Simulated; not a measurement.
The system is LuSb.

```
Lu Sb
1.0
     0.00000    3.03933    3.03933
     3.03933    0.00000    3.03933
     3.03933    3.03933    0.00000
Lu Sb
1 1
Cartesian
  0.0000 0.0000 0.0000
  3.0393 3.0393 3.0393
```

The cell is a database's computed one.

Base run:

```yaml
Program: an electronic-structure code
Functional: PBEsol
Potentials_or_basis: all-electron LAPW, non-relativistic
Cutoff: 218 eV (chosen from the basis error)
Basis_error_allowed: 0.001 eV/atom
k_mesh: 8 × 8 × 8
Occupations: fermi-dirac, width 0.05 eV
Spin: no spin polarisation
```

Its results: pressure 0.4 GPa.

Q: The run is repeated on the same cell with these changes: potentials or basis from all-electron LAPW, non-relativistic to all-electron LAPW, scalar-relativistic. What comes out?

A: Pressure -2.5 GPa.

Caveats: relativity is left out, which matters for the heavier elements (some runs).

Time and hardware: of two timed runs behind this (PBEsol band structure; inputs of 2 atoms), the shorter needed 14 s of wall time and the longer 15 s, on one thread of AMD EPYC 7R43 (Zen 3). The hosts were shared, so the times are rough. The program was a development build.
